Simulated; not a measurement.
# K2P2H2O7: field gradients at two levels of theory

Cell: a refined structure from the COD, ions relaxed with PBE at fixed cell.

Space group P-1 (No. 2); a = 8.1650, b = 8.2280, c = 11.1540 Å, α = 82.63°, β = 84.57°, γ = 88.84°.

```csv
site,Wyckoff,site symmetry,x,y,z
K1,2i,1,0.7534,0.2963,0.0525
K3,2i,1,0.2873,0.1253,0.0751
K5,2i,1,0.3840,0.2978,0.4292
K7,2i,1,0.1783,0.7791,0.4516
H9,2i,1,0.2673,0.4874,0.1796
H11,2i,1,0.0976,0.4448,0.1433
H13,2i,1,0.0693,0.1182,0.3344
H15,2i,1,0.0193,0.2997,0.3184
P17,2i,1,0.6261,0.0055,0.2976
P19,2i,1,0.9440,0.8627,0.1971
P21,2i,1,0.7868,0.5447,0.2863
P23,2i,1,0.4810,0.7131,0.2164
O25,2i,1,0.7737,0.9723,0.1927
O27,2i,1,0.6884,0.0163,0.4179
O29,2i,1,0.5243,0.1408,0.2382
O31,2i,1,0.0717,0.9529,0.2507
O33,2i,1,0.9785,0.8097,0.0742
O35,2i,1,0.8888,0.7088,0.3013
O37,2i,1,0.7033,0.4853,0.4089
O39,2i,1,0.8977,0.4290,0.2215
O41,2i,1,0.3544,0.5958,0.2825
O43,2i,1,0.4504,0.8105,0.0977
O45,2i,1,0.5238,0.8312,0.3160
O47,2i,1,0.6552,0.6147,0.1907
O49,2i,1,0.2158,0.4384,0.1160
O51,2i,1,0.0770,0.2190,0.3732
```

One atom of each set is listed.

First run. Computed with an electronic-structure code: DFT, PBE, plane waves and PAW, scalar-relativistic, 420 eV cutoff, Γ-centred 3×3×2 k-points, Fermi–Dirac smearing 0.02 eV.

```tsv
site	V_zz (10²¹ V/m²)	η
K1	1.74	0.48
K5	-1.11	0.90
K7	1.80	0.79
H9	3.26	0.12
H11	3.43	0.11
P17	-8.40	0.56
P19	-8.04	0.58
P21	-7.26	0.65
P23	-7.75	0.61
O25	12.98	0.43
O27	8.04	0.10
O41	8.19	0.22
O49	-13.20	0.81
O51	-13.26	0.78
```

Second run. The same atoms and settings, except that the functional is r2SCAN and the cutoff is 500 eV.

Problem. Given the first result, estimate the second.

Solution. 

```tsv
site	V_zz	η	change of V_zz
K1	1.81	0.44	+0.07
K5	-1.21	0.85	-0.10
K7	1.86	0.78	+0.06
H9	3.16	0.13	-0.10
H11	3.33	0.12	-0.10
P17	-8.84	0.57	-0.44
P19	-8.47	0.59	-0.43
P21	-7.65	0.66	-0.39
P23	-8.16	0.62	-0.41
O25	13.21	0.43	+0.23
O27	8.16	0.11	+0.12
O41	8.39	0.20	+0.20
O49	-13.64	0.80	-0.44
O51	-13.68	0.78	-0.42
```

The largest change of V_zz is on O49, from -13.20 to -13.64. In per cent, |V_zz| changes by +4 to +9 on K, -3 on H, +5 on P, +1 to +3 on O (all sites that start above 0.5). The table leaves out 12 of the 26 sites, with |V_zz| up to 13.06; their tensors move by 0.22 at most along any direction. The statements above cover all sites.

The lattice is static: at room temperature water may turn and average the couplings of its hydrogen. The entry's hydrogen positions were far off; the other atoms hardly move on relaxation.
For the second run: The largest force is 0.8 eV/Å, so the atoms aren't at the calculated equilibrium and relaxing them would move these values.

Of two timed runs behind this (inputs of 52 atoms), the shorter took 2.1 min of wall time and the longer 5.7 min, on 4 threads of Arm Neoverse V1. Launch command: `dft run input.yaml --threads 4 --pin off --max-ram 8192MiB --backend cpu --events-out ev --progress --plain --runs-dir out`. The hosts were shared, and the program was a development build.
